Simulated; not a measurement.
# TiBrO (Pmmn) in the unnamed code: tuning ndim

Aim: find the choice of ndim that runs TiBrO fastest, at r2SCAN. This setting moves, with any that are tied to it; all else stays.

All numbers are computed with the unnamed code; they aren't measurements. Logs are shortened: lines on timing, memory, paths and dates and some standing lists are left out, and cuts for length are marked.

### Step 1. Starting point

It takes space group Pmmn (No. 59, orthorhombic). The conventional cell has a = 3.487 Å, b = 3.787 Å, c = 8.529 Å, α = 90.00°, β = 90.00°, γ = 90.00°. Br (site symmetry mm2) has 2 Ti at 2.54 Å as nearest neighbours. Ti (site symmetry mm2) has 4 O at 1.95 to 2.24 Å as nearest neighbours. O (site symmetry mm2) has 4 Ti at 1.95 to 2.24 Å as nearest neighbours.

### Step 2. With ndim 1

Input file input.yaml:

```yaml
crystal:
  lattice:
    - [3.487, 0.0, 0.0]
    - [0.0, 3.787, 0.0]
    - [0.0, 0.0, 8.529]
  atoms:
    - { symbol: Br, position: [0.0, 0.0, 0.672] }
    - { symbol: Br, position: [0.5, 0.5, 0.328] }
    - { symbol: Ti, position: [0.5, 0.0, 0.8892] }
    - { symbol: Ti, position: [0.0, 0.5, 0.1108] }
    - { symbol: O, position: [0.0, 0.0, 0.055] }
    - { symbol: O, position: [0.5, 0.5, 0.945] }
hamiltonian:
  xc: r2scan
  pseudopotentials: { kind: paw, source: jth }
kpoints:
  mp_grid: { grid: [7, 6, 3] }
scf:
  occupations: { method: gaussian, width: 0.1 }
  mixing: { ndim: 1 }
output:
  forces: true
  stress: true
  eigenvalues: true
```

Potentials or basis: JTH PAW.

Started as:

```sh
$ dft run input.yaml --threads 16 --pin off --max-ram 65536MiB --backend cpu --events-out ev --progress --plain --runs-dir out
```

It took 38 s on 16 threads of Arm Neoverse N1, host not shared; peak memory 3.7 GiB.

It converged, with:

```yaml
Free_energy: -11734.4215 eV
Pressure: -1.9 GPa
Largest_force: 0.383 eV/Å
Band_gap_on_the_k_mesh: none (metal or under the smearing width)
```

### Step 3. With ndim 2

input.yaml: that of step 2 with these lines changed.

```diff
@@ -19,3 +19,3 @@
   occupations: { method: gaussian, width: 0.1 }
-  mixing: { ndim: 1 }
+  mixing: { ndim: 2 }
 output:
```

Potentials or basis: JTH PAW.

Started as:

```sh
$ dft run input.yaml --threads 16 --pin off --max-ram 65536MiB --backend cpu --events-out ev --progress --plain --runs-dir out
```

Run time: 14 s. Hardware: 16 threads of Arm Neoverse N1, host not shared; peak memory 3.7 GiB.

The run converged. Its results:

```
Free energy            : -11734.4215 eV
Pressure               : -1.9 GPa
Largest force          : 0.383 eV/Å
Band gap on the k mesh : none (metal or under the smearing width)
```

### Step 4. With ndim 4

input.yaml: that of step 3 with these lines changed.

```diff
@@ -19,3 +19,3 @@
   occupations: { method: gaussian, width: 0.1 }
-  mixing: { ndim: 2 }
+  mixing: { ndim: 4 }
 output:
```

Started as:

```sh
$ dft run input.yaml --threads 16 --pin off --max-ram 65536MiB --backend cpu --events-out ev --progress --plain --runs-dir out
```

It took 12 s on 16 threads of Arm Neoverse N1, host not shared; peak memory 3.7 GiB.

Results (log left out):

```yaml
Free_energy: -11734.4215 eV
Pressure: -1.9 GPa
Largest_force: 0.383 eV/Å
Band_gap_on_the_k_mesh: none (metal or under the smearing width)
```

### Step 5. With ndim 8

input.yaml: that of step 4 with these lines changed.

```diff
@@ -19,3 +19,3 @@
   occupations: { method: gaussian, width: 0.1 }
-  mixing: { ndim: 4 }
+  mixing: { ndim: 8 }
 output:
```

Started as:

```sh
$ dft run input.yaml --threads 16 --pin off --max-ram 65536MiB --backend cpu --events-out ev --progress --plain --runs-dir out
```

It took 11 s on 16 threads of Arm Neoverse N1, host not shared; peak memory 3.8 GiB.

The run converged. Its results:

| Item | Value |
| --- | --- |
| Free energy | -11734.4215 eV |
| Pressure | -1.9 GPa |
| Largest force | 0.383 eV/Å |
| Band gap on the k mesh | none (metal or under the smearing width) |

### Step 6. With ndim 12

input.yaml: that of step 5 with these lines changed.

```diff
@@ -19,3 +19,3 @@
   occupations: { method: gaussian, width: 0.1 }
-  mixing: { ndim: 8 }
+  mixing: { ndim: 12 }
 output:
```

Potentials or basis: JTH PAW.

Started as:

```sh
$ dft run input.yaml --threads 16 --pin off --max-ram 65536MiB --backend cpu --events-out ev --progress --plain --runs-dir out
```

Wall time 11 s (16 threads of Arm Neoverse N1, host not shared); peak memory 3.8 GiB.

Results (log left out):

* Free energy: -11734.4215 eV
* Pressure: -1.9 GPa
* Largest force: 0.383 eV/Å
* Band gap on the k mesh: none (metal or under the smearing width)

### Step 7. With ndim 20

input.yaml: that of step 6 with these lines changed.

```diff
@@ -19,3 +19,3 @@
   occupations: { method: gaussian, width: 0.1 }
-  mixing: { ndim: 12 }
+  mixing: { ndim: 20 }
 output:
```

Potentials or basis: JTH PAW.

Started as:

```sh
$ dft run input.yaml --threads 16 --pin off --max-ram 65536MiB --backend cpu --events-out ev --progress --plain --runs-dir out
```

Standard output:

```text
Warning: the checks of this Br dataset prove no rule for summing its radial tables, as where they were carried onto another mesh than they were made on, and Gregory's rule is taken, under which a leading mesh point left out moves its sums only by what lay on the interval it spanned. That does not make them correct, and they differ from Quantum ESPRESSO's on this file; a re-export a fraction of a mesh step off can move them. hamiltonian.pseudopotentials.radial_quadrature: simpson_from_first_knot sums it by `pw.x`'s rule; on a PAW file no value gives `pw.x`'s numbers. What more to know: hamiltonian.pseudopotentials.radial_quadrature, in the input reference
Warning: the checks of this Ti dataset prove no rule for summing its radial tables, as where they were carried onto another mesh than they were made on, and Gregory's rule is taken, under which a leading mesh point left out moves its sums only by what lay on the interval it spanned. That does not make them correct, and they differ from Quantum ESPRESSO's on this file; a re-export a fraction of a mesh step off can move them. hamiltonian.pseudopotentials.radial_quadrature: simpson_from_first_knot sums it by `pw.x`'s rule; on a PAW file no value gives `pw.x`'s numbers. What more to know: hamiltonian.pseudopotentials.radial_quadrature, in the input reference
Warning: the checks of this O dataset prove no rule for summing its radial tables, as where they were carried onto another mesh than they were made on, and Gregory's rule is taken, under which a leading mesh point left out moves its sums only by what lay on the interval it spanned. That does not make them correct, and they differ from Quantum ESPRESSO's on this file; a re-export a fraction of a mesh step off can move them. hamiltonian.pseudopotentials.radial_quadrature: simpson_from_first_knot sums it by `pw.x`'s rule; on a PAW file no value gives `pw.x`'s numbers. What more to know: hamiltonian.pseudopotentials.radial_quadrature, in the input reference
Warning: RAYON_NUM_THREADS=56 ignored (pool sized by the plan → 16); use --threads N
Engine: dft, aarch64-unknown-linux-gnu
Pseudopotentials: kind: paw
Pseudopotential: Br, paw, valence charge 7, recommended cutoff 300 eV (normal), Br.paw
Pseudopotential: Ti, paw, valence charge 12, recommended cutoff 1230 eV (normal), Ti.paw
Pseudopotential: O, paw, valence charge 6, recommended cutoff 1380 eV (normal), O.paw
Functional definition: r2SCAN
  parameter k0 = 0.174
  parameter k1 = 0.065
  parameter a1 = 4.9479
  exchange = r2scan_x(k0 = k0, k1 = k1, a1 = a1)
  correlation = r2scan_c
Crystal: 6 atoms, lattice volume = 112.628 Å³
Basis set: ecut = 1380 eV, 13137 PW (Γ), exchange–correlation on 216×240×512 points (64 copies of the dense FFT grid, shifted against one another)
Bands: 31, of which v1, the nominal top of the filled ones, is band 25 counted from 1 (24 counted from 0)
Symmetry: 8 space group operations
Space group: Pmmn (ITA 59), of the structure as read, at distance tolerance 4.8e-5 Å
k-points: 32 of 126
Non-local potential: Br, projectors of the file, l = 0: 2, l = 1: 2
Non-local potential: Ti, projectors of the file, l = 0: 2, l = 1: 2, l = 2: 2
Non-local potential: O, projectors of the file, l = 0: 2, l = 1: 2
PAW form: soft (Blöchl's): semilocal exchange-correlation on the pseudo side does not see the compensation charge
PAW frozen core: Br, regenerated for the run's functional (the file was generated under x = pbe(κ = 0.804, μ = 0.2195149727645171), c = pbe(β = 0.06672455060314922))
PAW frozen core: Ti, regenerated for the run's functional (the file was generated under x = pbe(κ = 0.804, μ = 0.2195149727645171), c = pbe(β = 0.06672455060314922))
PAW frozen core: O, regenerated for the run's functional (the file was generated under x = pbe(κ = 0.804, μ = 0.2195149727645171), c = pbe(β = 0.06672455060314922))
PAW one-centre angular grid: Br, 302 points (default); XC on 160 Gauss nodes
PAW one-centre angular grid: Ti, 590 points (default); XC on 160 Gauss nodes
PAW one-centre angular grid: O, 302 points (default); XC on 160 Gauss nodes
Initial density: superposition of atomic densities (chi_scale 0.1, normalization cell, long waves kept (reshape's long-wave potential 0.33 eV rms))
Initial wavefunctions: pseudopotential atomic-orbital guess
Functional: x = r2scan, c = r2scan; τ floored in thin density (d = 2e-4 eV/Å³)
SCF iter   1: F=—  HF=-11735.746843 eV  |F-HF|=—  |Δ(HF+E_count)|=         —  Δρ=5.67e-2  dr2=8.43e0  dr2_τ=9.30e-1  ethr=3.10e-3  ⟨swp⟩=7.4  Hψ=5423  notcnv=0
preconditioner: auto → LDOS  [metal: Δε(μ)=0.025 eV  Ē_g=7.731 eV  σ=0.100 eV  W_gap=0.14  n_scr=26 (ndim 20)  ℏωp=19.2 eV  f_vac=0.028  D(μ)=5.94/eV (n_scr^D=56)  β→1.0]
SCF iter   2: F=—  HF=-11734.591465 eV  |F-HF|=—  |Δ(HF+E_count)|=    1.16e0  Δρ=2.29e-2  dr2=7.77e-1  dr2_τ=2.32e-1  ethr=3.10e-3  ⟨swp⟩=4.1  Hψ=2659  notcnv=0  defer=15
SCF iter   3: F=—  HF=-11734.457154 eV  |F-HF|=—  |Δ(HF+E_count)|=   1.34e-1  Δρ=1.05e-2  dr2=1.77e-1  dr2_τ=6.95e-3  ethr=1.55e-3  ⟨swp⟩=2.5  Hψ=1945  notcnv=0  defer=18
SCF iter   4: F=—  HF=-11734.422243 eV  |F-HF|=—  |Δ(HF+E_count)|=   3.49e-2  Δρ=3.85e-3  dr2=1.82e-2  dr2_τ=7.17e-4  ethr=3.55e-4  ⟨swp⟩=2.1  Hψ=1575  notcnv=0  defer=18
SCF iter   5: F=—  HF=-11734.421718 eV  |F-HF|=—  |Δ(HF+E_count)|=   5.24e-4  Δρ=1.42e-3  dr2=1.96e-3  dr2_τ=1.68e-4  ethr=3.64e-5  ⟨swp⟩=2.0  Hψ=1553  notcnv=0  defer=18
SCF iter   6: F=—  HF=-11734.421469 eV  |F-HF|=—  |Δ(HF+E_count)|=   2.50e-4  Δρ=4.45e-4  dr2=2.31e-4  dr2_τ=9.46e-6  ethr=3.92e-6  ⟨swp⟩=2.0  Hψ=1697  notcnv=0  defer=18
SCF iter   7: F=—  HF=-11734.421450 eV  |F-HF|=—  |Δ(HF+E_count)|=   1.89e-5  Δρ=1.31e-4  dr2=1.69e-5  dr2_τ=1.24e-6  ethr=4.62e-7  ⟨swp⟩=2.0  Hψ=1654  notcnv=0  defer=18
SCF iter   8: F=—  HF=-11734.421484 eV  |F-HF|=—  |Δ(HF+E_count)|=   3.41e-5  Δρ=2.70e-5  dr2=3.66e-7  dr2_τ=1.26e-7  ethr=3.37e-8  ⟨swp⟩=2.0  Hψ=1682  notcnv=0  defer=18
SCF iter   9: F=-11734.421484 eV  HF=-11734.421484 eV  |F-HF|=5.09e-9  |Δ(HF+E_count)|=   4.67e-7  Δρ=4.26e-6  dr2=8.77e-9  dr2_τ=2.61e-9  ethr=2.00e-10  ⟨swp⟩=10.9  Hψ=5594  notcnv=0
SCF 1 converged in 9 iterations: F = -11734.421484 eV  dr2 = 8.77e-9
SCF converged after 9 iterations
Free energy (F): -11734.421484 eV
Harris-Foulkes:  -11734.421484 eV  (|F-HF|=5.09e-9)
Internal energy: -11734.391197 eV  (E = F + TS)
E sigma→0 (E₀):  -11734.406341 eV
Entropy (-TS):   -0.030288 eV (-5.048 meV/atom)
Fermi energy:    8.183452 eV
--- Per-component energies (eV) ---
  E_band       = -558.847581
  E_kinetic    = 1097.296707
  E_local      = -5825.242585  (includes V_loc(G=0)·N_el)
  E_nonlocal   = 357.625001
  E_hartree    = 2418.839214
  E_xc         = -639.603743
  E_vxc        = -711.736851  (∫ρ·V_xc dr)
  E_paw        = -7116.965079  (= ΣΔE_a)
  E_vpaw       = -356.034480  (= ΣTr[D̂ρ^β])
  E_aug_tail   = -0.000025  (compensation charges beyond the density's cutoff)
  E_vtau       = 41.566616  (kinetic-family band-sum trace: ∫τ·v_τ [+ j·A + Jᵃ·Aᵃ] dr)
  E_ewald      = -2025.459087
  E_core_change = -0.881598  (= ΣΔE_core)
  E_smearing   = -0.030288  (= −TS)
  E_closure    = 0.000000  (closes the sum)
  Σ components = -11734.421484   (vs F -11734.421484, Δ=0.00e0)
--- Forces (eV/Å), atoms counted from 1 ---
  atom   1  Br     0.00000000     0.00000000     0.06473888
  atom   2  Br     0.00000000     0.00000000    -0.06473888
  atom   3  Ti     0.00000000     0.00000000     0.38316286
  atom   4  Ti     0.00000000     0.00000000    -0.38316286
  atom   5  O      0.00000000     0.00000000    -0.04560374
  atom   6  O      0.00000000     0.00000000     0.04560374
  max |Σ_I F_I| component: 1.11e-16 eV/Å
--- Stress (GPa, compression-positive) ---
       -4.526668       0.000000       0.000000
        0.000000      -0.180694       0.000000
        0.000000       0.000000      -0.884198
  P = ⅓ Tr σ = -1.8639 GPa (-18.639 kbar)
--- Band table (eV; the first three rows and the last of 32) ---
  k-point 0: bands = ["-52.8781", "-52.8476", "-28.2848", "-28.1869", "-28.0445", "-28.0049", "-27.9288", "-27.9161", "-13.7978", "-13.0759", "-9.1191", "-8.9265", "0.8846", "1.1210", "1.3526", "1.4037", "2.6186", "3.0968", "3.2854", "4.1940", "4.2209", "4.3719", "4.6562", "4.7007", "7.6586", "7.7268", "8.0133", "8.6962", "9.5141", "9.6920", "10.1235"]
  k-point 1: bands = ["-52.8781", "-52.8476", "-28.2848", "-28.1869", "-28.0445", "-28.0049", "-27.9288", "-27.9161", "-13.7975", "-13.0759", "-9.1445", "-8.8999", "0.8846", "0.9351", "1.4043", "1.4692", "2.9959", "3.0797", "3.2848", "3.8060", "4.3331", "4.3587", "4.5993", "4.6737", "7.6716", "7.7269", "8.0094", "8.6961", "9.4563", "9.7439", "10.0885"]
  k-point 2: bands = ["-52.8753", "-52.8489", "-28.3089", "-28.2353", "-28.0194", "-27.9989", "-27.9331", "-27.9190", "-13.6241", "-12.9780", "-9.0619", "-8.8937", "0.3732", "1.3211", "1.4119", "1.5017", "2.5163", "2.8169", "3.0285", "3.9578", "4.1793", "4.1881", "4.2691", "4.6325", "7.7210", "7.9598", "8.1709", "8.7957", "9.0779", "9.1505", "10.2138"]
  k-point 31: bands = ["-52.8557", "-52.8557", "-28.3634", "-28.3634", "-28.0141", "-28.0141", "-27.9546", "-27.9546", "-12.7906", "-12.7906", "-8.4876", "-8.4876", "-0.0514", "-0.0514", "1.6827", "1.6827", "2.0570", "2.0570", "2.3126", "2.3126", "3.3343", "3.3343", "3.7519", "3.7519", "8.5495", "8.5495", "8.7626", "8.7626", "9.2921", "9.2921", "10.2248"]
```

Wall time 11 s (16 threads of Arm Neoverse N1, host not shared); peak memory 3.8 GiB.

Results:

```
Free energy            : -11734.4215 eV
Pressure               : -1.9 GPa
Largest force          : 0.383 eV/Å
Band gap on the k mesh : none (metal or under the smearing width)
```

### Step 8. Result

| ndim | energy less the last converged row (meV/atom) | SCF cycles | wall time (s) | peak memory (GiB) |
| --- | --- | --- | --- | --- |
| 1 | 0.00 | 43 | 38 | 3.7 |
| 2 | 0.00 | 13 | 14 | 3.7 |
| 4 | 0.00 | 9 | 12 | 3.7 |
| 8 | 0.00 | 9 | 11 | 3.8 |
| 12 | 0.00 | 9 | 11 | 3.8 |
| 20 | 0.00 | 9 | 11 | 3.8 |

Fastest here: 20 (11 s), level within noise with 4, 8, 12; slowest of those that converged: 1 (38 s). These are single runs, one after another on one machine, so differences under about a fifth mean little.

Caveats: semilocal functionals often make such compounds metallic where correlation or magnetic order opens a gap, which also shifts bond lengths.
